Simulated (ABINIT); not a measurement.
Crystal: SiC (Moissanite 3C).

```xyz
2
Lattice="0.0000 2.1790 2.1790 2.1790 0.0000 2.1790 2.1790 2.1790 0.0000" Properties=species:S:1:pos:R:3 pbc="T T T"
Si    0.0000    0.0000    0.0000
C     3.2685    3.2685    3.2685
```

Base run:

- Program: ABINIT 10.8.3 (patched build)
- Functional: r2SCAN
- Potentials or basis: unnamed-code NC PBE
- Cutoff: 1333 eV
- k mesh: 10 × 10 × 10
- Occupations: fermi-dirac, width 0.05 eV
- Spin: no spin polarisation

Its results: band gap on the k mesh 1.59 eV, indirect (least direct gap 5.02 eV); pressure 3.8 GPa.

**Question.** After a change of settings the same cell gave: band gap on the k mesh 1.65 eV, indirect (least direct gap 4.80 eV); pressure 8.8 GPa. Which change was it?
A. functional from r2SCAN to OLYP; potentials or basis from unnamed-code NC PBE to JTH PAW PBE v2.0; cutoff from 1333 eV to 544 eV
B. functional from r2SCAN to rPW86PBE; potentials or basis from unnamed-code NC PBE to PseudoDojo NC SR PBE v0.4.1 standard; cutoff from 1333 eV to 1116 eV
C. functional from r2SCAN to WC; potentials or basis from unnamed-code NC PBE to PseudoDojo NC SR PBEsol v0.4.1 standard; cutoff from 1333 eV to 1116 eV
D. functional from r2SCAN to PW91; potentials or basis from unnamed-code NC PBE to JTH PAW PBE v2.0; cutoff from 1333 eV to 544 eV

**Answer.** B.

Caveats: the potentials were made for another functional, which shifts forces and pressure; a meta-GGA on potentials with a model core is unreliable (some runs).

Runs at the PBE level aren't shown here.

Wall-clock times with 2 atoms in the input: r2SCAN single point, 14 s; OLYP band structure, 33 s; PW91 band structure, 37 s; WC band structure, 55 s; rPW86PBE band structure, 69 s; r2SCAN band structure, 12 min. They ran on one thread of Arm Neoverse V1. Launch command: `abinit run.abi > log 2>&1`. This isn't a like-for-like benchmark. The hosts were shared, so the times are rough.
